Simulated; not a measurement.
**TlTe: course of a relaxation**

Level of theory: DFT PBEsol, scalar-relativistic, plane waves, PAW. Run with 420 eV cutoff, 12×12×12 k-mesh, Gaussian smearing of 0.10 eV, no spin polarisation.

What was changed in HgTe: Hg → Tl on all its sites, cell and atoms relaxed.

A cell with an odd number of electrons and no spin polarisation is a metal by construction and may be lower with spin. Spin–orbit coupling is left out, which can shift energies with elements as heavy as these.

Command:

```bash
dft run input.yaml --threads 1 --pin off --max-ram 2560MiB --backend cpu --events-out ev --progress --plain --runs-dir out
```

Input:

```yaml
crystal:
  lattice:
    - [0.0, 3.3610249922, 3.3610249922]
    - [3.3610249922, 0.0, 3.3610249922]
    - [3.3610249922, 3.3610249922, 0.0]
  atoms:
    - { symbol: Tl, position: [0.0, 0.0, 0.0] }
    - { symbol: Te, position: [0.25, 0.25, 0.25] }
basis:
  ecutwfc: 420
kpoints:
  mp_grid: { grid: [12, 12, 12] }
hamiltonian:
  xc: pbesol
scf:
  occupations: { method: gaussian, width: 0.1 }
output:
  forces: true
  stress: true
  eigenvalues: true
relax:
  adjacent_minimum: "off"
  f_tol: 0.01
  max_steps: 60
  cell: { stress_tol: 0.1 }
```

F is the free energy. Steps run on the plane waves of an earlier cell, but the last one, and at times one on the way, on a freshly chosen basis, so a repeated geometry can differ a little in energy.

Steps:

| step | F − F(1) (eV) | largest force component (eV/Å) | V (Å³/atom) | P (GPa) |
| --- | --- | --- | --- | --- |
| 1 | 0.0000 | 0.000 | 37.968 | 4.57 |
| 2 | -0.1372 | 0.000 | 43.796 | -0.14 |
| 3 | -0.1374 | 0.000 | 43.593 | -0.03 |
| 4 | -0.1391 | 0.000 | 43.593 | -0.04 |

Relaxed structure:

```yaml
crystal:
  lattice:
    - [0.00000, 3.51942, 3.51942]
    - [3.51942, 0.00000, 3.51942]
    - [3.51942, 3.51942, 0.00000]
  atoms:
    - { symbol: Tl, position: [0.00000, 0.00000, 0.00000] }
    - { symbol: Te, position: [0.25000, 0.25000, 0.25000] }
```

It takes space group F-43m (No. 216, cubic). The conventional cell has a = 7.039 Å, b = 7.039 Å, c = 7.039 Å, α = 90.00°, β = 90.00°, γ = 90.00°. Tl (site symmetry -43m) has 4 Te at 3.05 Å as nearest neighbours. Around Te (site symmetry -43m) lie 4 Tl at 3.05 Å.

The run converged. The run took 54 s on 1 thread of Intel(R) Xeon(R) Platinum 8488C (Sapphire Rapids), with other jobs on the host, peak memory 0.52 GiB.